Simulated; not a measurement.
LiPd:

```
Pd Li
1.0
     2.97700    0.00000    0.00000
     0.00000    2.97700    0.00000
     0.00000    0.00000    2.97700
Pd Li
1 1
Direct
  0.50000 0.50000 0.50000
  0.00000 0.00000 0.00000
```

Base run:

| Quantity | Value |
| --- | --- |
| Program | unnamed code |
| Functional | PBEsol |
| Potentials or basis | built-in PAW |
| Cutoff | 420 eV (not typed: the program's choice for these potentials) |
| k mesh | 9 × 9 × 9 |
| Occupations | fermi-dirac, width 0.05 eV |
| Spin | no spin polarisation |
| Hubbard terms | Pd d U = 6 eV |

Its results: band gap on the k mesh none (metal or under the smearing width); pressure -2.3 GPa.

Problem. The run is repeated on the same cell with these changes: hubbard terms from Pd d U = 6 eV to Pd d U = 3 eV. What comes out?

Solution. Band gap on the k mesh none (metal or under the smearing width); pressure -2.8 GPa.

Caveats: U without spin polarisation on a metal has little footing; the PAW data sets come from PBE, with cores solved anew for the run's functional, which leaves a small shift of forces and pressure; the U is typed as a test and isn't derived for this compound.

Cost: of two timed runs behind this (PBEsol+U single point; inputs of 2 atoms), the shorter needed 0.85 s of wall time and the longer 1.4 s, on 2 threads of Arm Neoverse V2. The hosts were shared with other jobs. The program was a development build.
